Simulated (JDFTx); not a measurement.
# InTe under changes of volume

One of the cells (29.218 Å³/atom); the others are scaled copies at fixed shape and fractional positions:

```
Te In
1.0
     0.00000    3.08000    3.08000
     3.08000    0.00000    3.08000
     3.08000    3.08000    0.00000
Te In
1 1
Direct
  0.50000 0.50000 0.50000
  0.00000 0.00000 0.00000
```

| Quantity | Value |
| --- | --- |
| Program | JDFTx 1.7.0 (patched build) |
| Functional | PBEsol |
| Potentials or basis | PseudoDojo-SR-PBEsol-0.4.1-standard with smoothed tails |
| Cutoff | 1088 eV |
| Density cutoff | 8708 eV |
| k mesh | 8 × 8 × 8 |
| Occupations | fermi-dirac, width 0.05 eV |
| Spin | no spin polarisation |

| volume (Å³/atom) | energy over the lowest point (meV/atom) | pressure (GPa) |
| --- | --- | --- |
| 27.465 | 20.51 | 3.8 |
| 28.049 | 9.27 | 2.4 |
| 28.634 | ? | ? |
| 29.218 | 0.00 | 0.2 |
| 29.802 | 0.93 | -0.7 |
| 30.387 | 5.02 | -1.5 |
| 30.971 | 11.95 | -2.3 |

Question: What does the run at 28.634 Å³/atom give?

Answer: Energy over the lowest point 2.62 meV/atom; pressure 1.2 GPa.

Worked out: A Birch-Murnaghan fit of order 3 (a polynomial in V^(-2/3)) to the other rows has its minimum at 29.35 Å³/atom with B0 = V·E''(V) = 48 GPa and B' = 5.1. It gives 2.61 meV/atom at 28.634 Å³/atom, against the run's 2.62, and -dE/dV = 1.3 GPa, against 1.2.

Energies are extrapolated to zero smearing.

Cost: 7 timed runs behind this (PBEsol equation of state; inputs of 2 atoms) took 62 to 67 s of wall time each (median 65 s), on one thread of AMD EPYC 9R45 (Zen 5). Launch command: `jdftx -c 1 -i InTe.in -o InTe.out`. The hosts were shared with other jobs, which can slow a run.
